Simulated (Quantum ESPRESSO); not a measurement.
# EuMn2P2 (P-3m1) in Quantum ESPRESSO: band structure with PBEsol

Aim: the band structure of EuMn2P2 with PBEsol.

All numbers are computed with Quantum ESPRESSO 7.5; they aren't measurements. Logs are shortened: lines on timing, memory, paths and dates and some standing lists are left out, and cuts for length are marked.

**Experimental background.**

From “Magnetic phase crossover in strongly correlated EuMn2P2”, 2022, arxiv:2209.01707, for a bulk crystal of EuMn2P2: band gap 0.2 eV (from transport).

The results are compared with them further down.

## 1. Starting point

Symmetry: P-3m1, No. 164, trigonal system. Conventional cell: a = 4.143 Å, b = 4.143 Å, c = 7.034 Å, α = 90.00°, β = 90.00°, γ = 120.00°. Eu (site symmetry -3m) has 6 P at 3.01 Å as nearest neighbours. Mn (site symmetry 3m) is surrounded by 4 P at 2.53 to 2.54 Å. Around P (site symmetry 3m) lie 4 Mn at 2.53 to 2.54 Å.

## 2. Band structure, PBEsol, collinear spin, ferromagnetic start

File pw.in:

```
&CONTROL
  calculation = 'scf'
  prefix = 'pwscf'
  outdir = './tmp'
  pseudo_dir = './pseudo'
  tprnfor = .true.
  tstress = .true.
  disk_io = 'low'
/
&SYSTEM
  ibrav = 0
  celldm(1) = 8
  nat = 5
  ntyp = 3
  ecutwfc = 65
  ecutrho = 780
  nbnd = 42
  input_dft = 'pbesol'
  occupations = 'smearing'
  smearing = 'fd'
  degauss = 0.00367493
  nspin = 2
  starting_magnetization(1) = 0.4118
  starting_magnetization(2) = 0.2667
  starting_magnetization(3) = 0
/
&ELECTRONS
  conv_thr = 1d-09
  electron_maxstep = 120
  mixing_beta = 0.3
/
ATOMIC_SPECIES
Eu   151.9640 Eu.paw.z_17.atompaw.wentzcovitch.v1.2.upf
Mn    54.9380 mn_pbe_v1.5.uspp.F.UPF
P     30.9738 P.pbe-n-rrkjus_psl.1.0.0.UPF
CELL_PARAMETERS alat
  0.9786419167906   0.0000000000000   0.0000000000000
 -0.4893209583953   0.8475287611539   0.0000000000000
  0.0000000000000   0.0000000000000   1.6615416950772
ATOMIC_POSITIONS crystal
Eu     0.0000000000    0.0000000000    0.0000000000
Mn     0.6666666667    0.3333333333    0.3800000000
Mn     0.3333333333    0.6666666667    0.6200000000
P      0.6666666667    0.3333333333    0.7400000000
P      0.3333333333    0.6666666667    0.2600000000
K_POINTS automatic
8 8 4 0 0 0
```

File bands.in:

```
&CONTROL
  calculation = 'bands'
  prefix = 'pwscf'
  outdir = './tmp'
  pseudo_dir = './pseudo'
  disk_io = 'low'
  verbosity = 'high'
/
&SYSTEM
  ibrav = 0
  celldm(1) = 8
  nat = 5
  ntyp = 3
  ecutwfc = 65
  ecutrho = 780
  nbnd = 42
  input_dft = 'pbesol'
  occupations = 'smearing'
  smearing = 'fd'
  degauss = 0.00367493
  nspin = 2
  starting_magnetization(1) = 0.4118
  starting_magnetization(2) = 0.2667
  starting_magnetization(3) = 0
/
&ELECTRONS
  conv_thr = 1d-08
  electron_maxstep = 120
  mixing_beta = 0.3
  diago_full_acc = .true.
  startingwfc = 'random'
/
ATOMIC_SPECIES
Eu   151.9640 Eu.paw.z_17.atompaw.wentzcovitch.v1.2.upf
Mn    54.9380 mn_pbe_v1.5.uspp.F.UPF
P     30.9738 P.pbe-n-rrkjus_psl.1.0.0.UPF
CELL_PARAMETERS alat
  0.9786419167906   0.0000000000000   0.0000000000000
 -0.4893209583953   0.8475287611539   0.0000000000000
  0.0000000000000   0.0000000000000   1.6615416950772
ATOMIC_POSITIONS crystal
Eu     0.0000000000    0.0000000000    0.0000000000
Mn     0.6666666667    0.3333333333    0.3800000000
Mn     0.3333333333    0.6666666667    0.6200000000
P      0.6666666667    0.3333333333    0.7400000000
P      0.3333333333    0.6666666667    0.2600000000
K_POINTS crystal
60
 0.0000000000  0.0000000000  0.0000000000 1
 0.0625000000  0.0000000000  0.0000000000 1
 0.1250000000  0.0000000000  0.0000000000 1
 0.1875000000  0.0000000000  0.0000000000 1
 0.2500000000  0.0000000000  0.0000000000 1
 0.3125000000  0.0000000000  0.0000000000 1
 0.3750000000  0.0000000000  0.0000000000 1
 0.4375000000  0.0000000000  0.0000000000 1
 0.5000000000  0.0000000000  0.0000000000 1
 0.4583333333  0.0833333333  0.0000000000 1
 0.4166666667  0.1666666667  0.0000000000 1
 0.3750000000  0.2500000000  0.0000000000 1
 0.3333333333  0.3333333333  0.0000000000 1
 0.2962962963  0.2962962963  0.0000000000 1
 0.2592592593  0.2592592593  0.0000000000 1
 0.2222222222  0.2222222222  0.0000000000 1
 0.1851851852  0.1851851852  0.0000000000 1
 0.1481481481  0.1481481481  0.0000000000 1
 0.1111111111  0.1111111111  0.0000000000 1
 0.0740740741  0.0740740741  0.0000000000 1
 0.0370370370  0.0370370370  0.0000000000 1
 0.0000000000  0.0000000000  0.0000000000 1
 0.0000000000  0.0000000000  0.1250000000 1
 0.0000000000  0.0000000000  0.2500000000 1
 0.0000000000  0.0000000000  0.3750000000 1
 0.0000000000  0.0000000000  0.5000000000 1
 0.0625000000  0.0000000000  0.5000000000 1
 0.1250000000  0.0000000000  0.5000000000 1
 0.1875000000  0.0000000000  0.5000000000 1
 0.2500000000  0.0000000000  0.5000000000 1
 0.3125000000  0.0000000000  0.5000000000 1
 0.3750000000  0.0000000000  0.5000000000 1
 0.4375000000  0.0000000000  0.5000000000 1
 0.5000000000  0.0000000000  0.5000000000 1
 0.4666666667  0.0666666667  0.5000000000 1
 0.4333333333  0.1333333333  0.5000000000 1
 0.4000000000  0.2000000000  0.5000000000 1
 0.3666666667  0.2666666667  0.5000000000 1
 0.3333333333  0.3333333333  0.5000000000 1
 0.3030303030  0.3030303030  0.5000000000 1
 0.2727272727  0.2727272727  0.5000000000 1
 0.2424242424  0.2424242424  0.5000000000 1
 0.2121212121  0.2121212121  0.5000000000 1
 0.1818181818  0.1818181818  0.5000000000 1
 0.1515151515  0.1515151515  0.5000000000 1
 0.1212121212  0.1212121212  0.5000000000 1
 0.0909090909  0.0909090909  0.5000000000 1
 0.0606060606  0.0606060606  0.5000000000 1
 0.0303030303  0.0303030303  0.5000000000 1
 0.0000000000  0.0000000000  0.5000000000 1
 0.5000000000  0.0000000000  0.5000000000 1
 0.5000000000  0.0000000000  0.3750000000 1
 0.5000000000  0.0000000000  0.2500000000 1
 0.5000000000  0.0000000000  0.1250000000 1
 0.5000000000  0.0000000000  0.0000000000 1
 0.3333333333  0.3333333333  0.0000000000 1
 0.3333333333  0.3333333333  0.1250000000 1
 0.3333333333  0.3333333333  0.2500000000 1
 0.3333333333  0.3333333333  0.3750000000 1
 0.3333333333  0.3333333333  0.5000000000 1
```

Potentials or basis: SSSP 1.3 efficiency PBE.

Started as:

```
$ OMP_NUM_THREADS=1 mpirun -n 2 pw.x -nk 2 -in pw.in > pw.out
$ OMP_NUM_THREADS=1 mpirun -n 2 pw.x -nk 2 -in bands.in > bands.out
```

pw.out:

```text
This program is part of the open-source Quantum ESPRESSO suite
     for quantum simulation of materials; please cite
         "P. Giannozzi et al., J. Phys.:Condens. Matter 21 395502 (2009);
         "P. Giannozzi et al., J. Phys.:Condens. Matter 29 465901 (2017);
         "P. Giannozzi et al., J. Chem. Phys. 152 154105 (2020);
     in publications or presentations arising from this work. More details at

     file Eu.paw.z_17.atompaw.wentzcovitch.v1.2.upf: wavefunction(s)  6S 0P 5D 0D 4F 0F renormalized

     IMPORTANT: XC functional enforced from input :
     Exchange-correlation= PBESOL
                           (   1   4  10   8   0   0   0)
     Any further DFT definition will be discarded
     Please, verify this is what you really want

     Message from routine setup:
[... 7 lines left out ...]
     --------------------
     sticks:   dense  smooth     PW     G-vecs:    dense   smooth      PW
     Sum        3295    1099    313               259781    49863    7633

     Using Slab Decomposition

     bravais-lattice index     =            0
     lattice parameter (alat)  =       8.0000  a.u.
     unit-cell volume          =     705.6014 (a.u.)^3
     number of atoms/cell      =            5
     number of atomic types    =            3
     number of electrons       =        57.00
     number of Kohn-Sham states=           42
     kinetic-energy cutoff     =      65.0000  Ry
     charge density cutoff     =     780.0000  Ry
     scf convergence threshold =      1.0E-09
     mixing beta               =       0.3000
     number of iterations used =            8  plain     mixing
     Exchange-correlation= PBESOL
                           (   1   4  10   8   0   0   0)

     celldm(1)=   8.000000  celldm(2)=   0.000000  celldm(3)=   0.000000
     celldm(4)=   0.000000  celldm(5)=   0.000000  celldm(6)=   0.000000

     crystal axes: (cart. coord. in units of alat)
               a(1) = (   0.978642   0.000000   0.000000 )
               a(2) = (  -0.489321   0.847529   0.000000 )
               a(3) = (   0.000000   0.000000   1.661542 )

     reciprocal axes: (cart. coord. in units 2 pi/alat)
               b(1) = (  1.021824  0.589950 -0.000000 )
               b(2) = (  0.000000  1.179901  0.000000 )
               b(3) = (  0.000000 -0.000000  0.601851 )

     PseudoPot. # 1 for Eu read from file:
     Eu.paw.z_17.atompaw.wentzcovitch.v1.2.upf
     Pseudo is Projector augmented-wave + core cor, Zval = 17.0
     Generated using ATOMPAW code
     Shape of augmentation charge: BESSEL
     Using radial grid of 1109 points,  8 beta functions with:
                l(1) =   0
                l(2) =   0
                l(3) =   1
                l(4) =   1
                l(5) =   2
                l(6) =   2
                l(7) =   3
                l(8) =   3
     Q(r) pseudized with 0 coefficients

     PseudoPot. # 2 for Mn read from file:
     mn_pbe_v1.5.uspp.F.UPF
     Pseudo is Ultrasoft + core correction, Zval = 15.0
     Generated by new atomic code, or converted to UPF format
     Using radial grid of  859 points,  6 beta functions with:
                l(1) =   0
                l(2) =   0
                l(3) =   1
                l(4) =   1
                l(5) =   2
                l(6) =   2
     Q(r) pseudized with  8 coefficients,  rinner =    0.950   0.950   0.950
                                                       0.950   0.950

     PseudoPot. # 3 for P  read from file:
     P.pbe-n-rrkjus_psl.1.0.0.UPF
     Pseudo is Ultrasoft + core correction, Zval =  5.0
     Generated using "atomic" code by A. Dal Corso  v.5.1
[... 73 lines left out ...]
     Check: negative core charge=   -0.000007
     Generating pointlists ...
     new r_m :   0.2934 (alat units)  2.3471 (a.u.) for type    1
     new r_m :   0.2467 (alat units)  1.9739 (a.u.) for type    2
     new r_m :   0.2467 (alat units)  1.9739 (a.u.) for type    3

     Initial potential from superposition of free atoms

     starting charge      55.9948, renormalised to      57.0000
     Starting wfcs are   66 randomized atomic wfcs
     Checking if some PAW data can be deallocated...

     Self-consistent Calculation

     iteration #  1     ecut=    65.00 Ry     beta= 0.30
     Davidson diagonalization with overlap
     ethr =  1.00E-02,  avg # of iterations =  2.5

     total energy              =   -1084.75938279 Ry
     estimated scf accuracy    <       1.31056840 Ry
[... 71 lines left out ...]
     total magnetization       =    14.05 Bohr mag/cell
     absolute magnetization    =    14.51 Bohr mag/cell

     iteration #  9     ecut=    65.00 Ry     beta= 0.30
     Davidson diagonalization with overlap
     c_bands:  1 eigenvalues not converged
     ethr =  2.27E-07,  avg # of iterations =  5.5

     total energy              =   -1085.18164040 Ry
     estimated scf accuracy    <       0.00053336 Ry

     total magnetization       =    13.99 Bohr mag/cell
     absolute magnetization    =    14.46 Bohr mag/cell
[... 91 lines left out ...]
     iteration # 19     ecut=    65.00 Ry     beta= 0.30
     Davidson diagonalization with overlap
     ethr =  4.83E-12,  avg # of iterations =  5.1

     Magnetic moment per site  (integrated on atomic sphere of radius R)
     atom   1 (R=0.293)  charge= 14.6538  magn=  6.6004
     atom   2 (R=0.247)  charge= 13.1812  magn=  3.3192
     atom   3 (R=0.247)  charge= 13.1812  magn=  3.3192
     atom   4 (R=0.247)  charge=  3.2254  magn= -0.0974
     atom   5 (R=0.247)  charge=  3.2254  magn= -0.0974

     End of self-consistent calculation

 ------ SPIN UP ------------

          k = 0.0000 0.0000 0.0000 (  6221 PWs)   bands (ev):

   -70.7405 -70.7317 -39.5471 -39.5471 -39.5186 -39.5186 -39.4478 -39.4204
   -31.2088  -9.9847  -9.8241  -9.8241  -1.0151   0.1604   5.1477   6.4091
     6.4091   6.5716   6.5716   6.5774   7.6283   7.6283   8.2419   8.4543
     8.4543   9.4695   9.6447   9.6447   9.7911   9.8188   9.8188   9.8387
     9.9444   9.9444  11.3894  11.4629  11.6002  11.6002  12.1744  12.5815
    12.5815  13.0950
[... 111 lines left out ...]
   -70.7375 -70.7346 -39.5505 -39.5448 -39.5300 -39.5159 -39.4350 -39.4265
   -31.1986 -10.0603  -9.9250  -9.8761   0.0016   0.3277   5.0571   5.5542
     6.4955   6.7166   7.0478   7.1536   7.4588   7.6870   7.8013   8.0165
     8.3893   8.5840   8.6294   8.6677   9.2111   9.7238   9.7462   9.7491
     9.7908   9.8290   9.8343  10.1251  10.5689  11.8427  13.3538  14.0493
    14.5309  14.6672

          k = 0.0000-0.5900-0.3009 (  6232 PWs)   bands (ev):

   -70.7375 -70.7346 -39.5504 -39.5448 -39.5300 -39.5159 -39.4349 -39.4266
   -31.1986 -10.0601  -9.9251  -9.8761  -0.0588   0.4054   4.9256   5.5685
     6.5928   6.8227   6.9600   7.0573   7.4326   7.7358   7.8550   7.9480
     8.4260   8.5421   8.5625   8.6725   9.4050   9.6854   9.7371   9.7412
     9.7906   9.8257   9.8316  10.5784  10.8859  11.4014  13.3048  13.3200
    14.0542  14.7080
[... 174 lines left out ...]
   -70.7375 -70.7346 -39.5511 -39.5436 -39.5309 -39.5157 -39.4350 -39.4265
   -31.1986 -10.0414  -9.9253  -9.8957   0.0669   0.2468   5.2130   5.6906
     6.4077   6.6400   6.9463   7.1391   7.4279   7.7155   7.8048   7.9837
     8.2556   8.4364   8.6779   8.8375   9.2229   9.7191   9.7507   9.7640
     9.7951   9.8279   9.8357  10.0178  10.3397  12.3353  13.2445  13.9776
    14.6794  14.8805

 ------ SPIN DOWN ----------

          k = 0.0000 0.0000 0.0000 (  6221 PWs)   bands (ev):

   -66.9616 -66.9516 -35.8960 -35.8639 -35.7887 -35.7887 -35.7549 -35.7549
   -28.2477  -7.8449  -7.5968  -7.5968  -0.8995   0.2636   5.5598   7.6935
     7.6935   7.8708   7.8708   7.9792  10.0682  10.0682  11.2921  11.4328
    11.4328  12.0121  12.2089  12.3026  12.3026  12.7429  12.7429  12.8427
    13.4569  13.4569  14.2835  14.3519  14.3519  14.4458  14.5064  14.6532
    14.6532  14.9092
[... 111 lines left out ...]
   -66.9582 -66.9549 -35.8889 -35.8793 -35.7928 -35.7781 -35.7606 -35.7518
   -28.2340  -7.9203  -7.7477  -7.6648   0.0345   0.3864   5.5827   6.1220
     7.5291   7.6272   7.6395   8.0121   9.6670  10.1275  10.2719  10.7603
    11.2911  11.3308  11.5118  11.6417  11.7885  12.6045  13.5195  13.9407
    14.1979  14.3152  14.3351  14.3368  14.4794  14.5294  14.7885  15.3449
    15.6269  15.8850

          k = 0.0000-0.5900-0.3009 (  6232 PWs)   bands (ev):

   -66.9582 -66.9549 -35.8889 -35.8793 -35.7928 -35.7781 -35.7606 -35.7518
   -28.2340  -7.9199  -7.7480  -7.6648  -0.0293   0.4648   5.5080   6.0701
     7.4453   7.6660   7.8562   7.9698  10.0476  10.0727  10.0906  10.6544
    11.2579  11.2980  11.6612  11.6976  11.8780  12.7532  13.1516  13.9261
    14.2006  14.3092  14.3693  14.3837  14.4321  14.5019  14.5842  15.0906
    15.0991  16.0002
[... 174 lines left out ...]
   -66.9582 -66.9549 -35.8890 -35.8793 -35.7936 -35.7766 -35.7617 -35.7515
   -28.2340  -7.8944  -7.7484  -7.6922   0.1112   0.2966   5.7756   6.2778
     7.2622   7.4797   7.6223   7.8577   9.7601  10.0980  10.3058  10.7682
    11.3259  11.4042  11.5038  11.6742  11.8283  12.6071  13.6815  13.8175
    14.1599  14.2930  14.3010  14.3788  14.4724  14.5899  14.7277  15.2056
    15.7576  16.0010

     the Fermi energy is    10.1441 ev

!    total energy              =   -1085.18183033 Ry
     estimated scf accuracy    <          5.9E-10 Ry
     smearing contrib. (-TS)   =      -0.00522743 Ry
     internal energy E=F+TS    =   -1085.17660290 Ry

     The total energy is F=E-TS. E is the sum of the following terms:
     one-electron contribution =    -369.45279276 Ry
     hartree contribution      =     210.77046805 Ry
     xc contribution           =     -82.21345451 Ry
     ewald contribution        =    -394.57904201 Ry
     one-center paw contrib.   =    -449.70178167 Ry

     total magnetization       =    13.86 Bohr mag/cell
     absolute magnetization    =    14.35 Bohr mag/cell

     convergence has been achieved in  19 iterations

     Forces acting on atoms (cartesian axes, Ry/au):

     atom    1 type  1   force =     0.00000000    0.00000000    0.00000000
     atom    2 type  2   force =     0.00000000    0.00000000    0.00625476
     atom    3 type  2   force =     0.00000000    0.00000000   -0.00625476
     atom    4 type  3   force =     0.00000000    0.00000000   -0.03590270
     atom    5 type  3   force =     0.00000000   -0.00000000    0.03590270

     Total force =     0.051539     Total SCF correction =     0.000002

     Computing stress (Cartesian axis) and pressure

          total   stress  (Ry/bohr**3)                   (kbar)     P=     -119.95
  -0.00079950  -0.00000000   0.00000000         -117.61       -0.00        0.00
  -0.00000000  -0.00079950   0.00000000           -0.00     -117.61        0.00
  -0.00000000  -0.00000000  -0.00084717           -0.00       -0.00     -124.62

=------------------------------------------------------------------------------=
   JOB DONE.
=------------------------------------------------------------------------------=
```

It took 17 min on 2 MPI ranks of Arm Neoverse V2, shared host; peak memory 3 GiB.

What came out:

- Free energy: -14764.6510 eV
- Pressure: -12.0 GPa
- Largest force: 0.923 eV/Å
- Band gap on the k mesh: none (metal or under the smearing width)
- Net moment: 13.86 μB per cell
- Absolute moment: 14.35 μB per cell
- Site moments: Eu +6.60; Mn +3.32; P -0.10 μB
- Valence electrons inside the program's atomic spheres: Eu 14.65; Mn 13.18; P 3.23

Forces on the atoms (eV/Å):
```
Eu   0.000  0.000  0.000
Mn   0.000  0.000  0.161
Mn   0.000  0.000 -0.161
P    0.000  0.000 -0.923
P    0.000  0.000  0.923
```

Levels at the corners of the path, in eV from the Fermi level:
Spin up:
```csv
point,band 31,band 32,band 33,band 34,band 35,band 36,band 37,band 38,band 39,band 40
Γ,-0.33,-0.31,-0.20,-0.20,1.25,1.32,1.46,1.46,2.03,2.44
M,-0.39,-0.35,-0.35,-0.32,-0.18,-0.18,-0.01,1.86,3.78,3.85
K,-0.38,-0.38,-0.37,-0.32,-0.28,-0.28,0.23,3.22,3.59,3.59
Γ,-0.33,-0.31,-0.20,-0.20,1.25,1.32,1.46,1.46,2.03,2.44
A,-0.35,-0.31,-0.27,-0.11,-0.11,0.93,0.93,2.11,2.56,2.56
L,-0.41,-0.40,-0.35,-0.32,-0.31,0.43,0.74,1.26,3.16,3.18
H,-0.39,-0.39,-0.36,-0.31,-0.21,-0.21,-0.17,2.70,2.70,3.52
A,-0.35,-0.31,-0.27,-0.11,-0.11,0.93,0.93,2.11,2.56,2.56
L,-0.41,-0.40,-0.35,-0.32,-0.31,0.43,0.74,1.26,3.16,3.18
M,-0.39,-0.35,-0.35,-0.32,-0.18,-0.18,-0.01,1.86,3.78,3.85
K,-0.38,-0.38,-0.37,-0.32,-0.28,-0.28,0.23,3.22,3.59,3.59
H,-0.39,-0.39,-0.36,-0.31,-0.21,-0.21,-0.17,2.70,2.70,3.52
```
Spin down:
| point | band 18 | band 19 | band 20 | band 21 | band 22 | band 23 | band 24 | band 25 |
| --- | --- | --- | --- | --- | --- | --- | --- | --- |
| Γ | -2.27 | -2.27 | -2.16 | -0.08 | -0.08 | 1.15 | 1.29 | 1.29 |
| M | -2.55 | -2.47 | -2.10 | -0.64 | 0.02 | 0.15 | 0.84 | 0.89 |
| K | -2.67 | -2.42 | -2.42 | -0.43 | 0.10 | 0.53 | 0.53 | 1.07 |
| Γ | -2.27 | -2.27 | -2.16 | -0.08 | -0.08 | 1.15 | 1.29 | 1.29 |
| A | -2.62 | -2.08 | -2.08 | 0.17 | 0.17 | 0.95 | 0.95 | 1.24 |
| L | -2.48 | -2.29 | -2.17 | -0.10 | -0.07 | -0.05 | 0.51 | 1.11 |
| H | -3.05 | -2.46 | -2.46 | -0.30 | 0.17 | 0.22 | 0.22 | 0.97 |
| A | -2.62 | -2.08 | -2.08 | 0.17 | 0.17 | 0.95 | 0.95 | 1.24 |
| L | -2.48 | -2.29 | -2.17 | -0.10 | -0.07 | -0.05 | 0.51 | 1.11 |
| M | -2.55 | -2.47 | -2.10 | -0.64 | 0.02 | 0.15 | 0.84 | 0.89 |
| K | -2.67 | -2.42 | -2.42 | -0.43 | 0.10 | 0.53 | 0.53 | 1.07 |
| H | -3.05 | -2.46 | -2.46 | -0.30 | 0.17 | 0.22 | 0.22 | 0.97 |

Caveat: the potentials were made for another functional, which shifts forces and pressure; some levels on the path didn't converge; spin-orbit coupling is left out, which moves the levels of the heavy elements; without U or exact exchange the f levels are misplaced, which can close gaps and shift moments and volumes; only a ferromagnetic start was run, and an antiferromagnetic order may lie lower in energy. The state reached can hang on the start; a lower one may exist.

## 3. Comparison with measurements

Step 2. Against the measured gap of EuMn2P2, 0.2 eV (from transport; “Magnetic phase crossover in strongly correlated EuMn2P2”, 2022, arxiv:2209.01707), the calculated 0.00 eV is off by -0.20 eV. Spin-orbit coupling on Eu is left out. The value is that of PBEsol on a finite k mesh, which can miss the band edges, without temperature or zero-point motion. Semilocal functionals fall short of measured gaps as a rule. The run's magnetic order (collinear spin, ferromagnetic start) needn't be the measured crystal's.
